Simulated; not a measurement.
## Hf: energy less free atoms and pressure against volume scale

Periodic Kohn-Sham DFT of a crystal at fixed atoms, scaled to volume_scale times the given cell; pressure positive in compression, energy less spherical unpolarised free atoms, largest_vzz the field gradient of largest size among the nuclei. The results are calculated, by an electronic-structure code.

The cell before it is scaled or strained (space group Fm-3m, No. 225):
```
cell vectors (Å)
   0.0000     2.2200     2.2200
   2.2200     0.0000     2.2200
   2.2200     2.2200     0.0000
atoms (fractions of the cell vectors)
Hf  0.00000  0.00000  0.00000
```

Settings of every row: method all-electron LAPW; functional PBE; relativity scalar; k mesh 16x16x16; filling fermi-dirac; smearing width 0.03 eV; basis error target 0.25 meV/atom; nucleus gaussian.

Atom start moment: 0 on all atoms.

Limits: no spin-orbit coupling on heavy atoms.

```
row  volume scale  V (Å³/atom)  energy less free atoms (eV/atom)  pressure (GPa)
  1          0.96       21.007                           -7.2161           8.053
  2          0.98       21.444                           -7.2345           5.495
  3             1       21.882                                 ?               ?
  4          1.02        22.32                           -7.2521           1.075
  5          1.04       22.757                           -7.2523          -0.855
```

Question: what energy less free atoms and pressure should row 3 give?

Worked fit of energy less free atoms. Take u = (V_r/V)^(2/3) − 1 with V_r = 21.882 Å³ an atom, which is twice the finite (Eulerian) strain; such expansions in the strain, on which the Birch-Murnaghan equation of state is built, carry the rest volume and the bulk modulus. The shown rows have u = 0.02758, 0.01357, -0.01313, -0.0258. Least squares give energy less free atoms = −7.24633 + 0.6499 × u + 16.2 × u² eV/atom; a straight line predicts inner rows, each left out in turn, worse (root mean square 0.0067 against 7.3e-05 eV/atom). All shown rows lie on it to the printed digit. Its lowest point lies at u = -0.0201, or V = 22.56 Å³ an atom, and the curvature there gives the bulk modulus at fixed shape and fractions, B = (4/9)(1 + u)² E″(u)/V = 98.2 GPa. The withheld row has u = 0, so the fit gives −7.24633 + 0.6499 × (0) + 16.2 × (0)² = -7.2463 eV/atom.

The calculation gave -7.2463 eV/atom. The fit meets it to the printed digit.

Worked fit of pressure. Take u = (V_r/V)^(2/3) − 1 with V_r = 21.882 Å³ an atom, which is twice the finite (Eulerian) strain; such expansions in the strain, on which the Birch-Murnaghan equation of state is built, carry the rest volume and the bulk modulus. The shown rows have u = 0.02758, 0.01357, -0.01313, -0.0258. Least squares give pressure = 3.1804 + 166.037 × u + 380.2 × u² GPa; a straight line predicts inner rows, each left out in turn, worse (root mean square 0.16 against 0.022 GPa). The rows lie off it by 0.004, -0.009, 0.009, -0.005 (root mean square 0.0071 GPa). The pressure vanishes at u = -0.0201, or V = 22.56 Å³ an atom, and there the bulk modulus at fixed shape and fractions is B = −V dP/dV = (2/3)(1 + u) dP/du = 98.5 GPa. The withheld row has u = 0, so the fit gives 3.1804 + 166.037 × (0) + 380.2 × (0)² = 3.180 GPa.

The calculation gave 3.179 GPa. The fit lies 0.001 GPa (0.011 % of the column's range) above it, one unit of the last digit.

Timing: 5 timed runs behind this took 21 to 25 s of wall time each (median 22 s), on one thread (processor not recorded). Launch command: `dft run input.yaml --threads 1 --pin off --max-ram 2048MiB --backend cpu --events-out ev --progress --plain --runs-dir out`. The program was a development build.
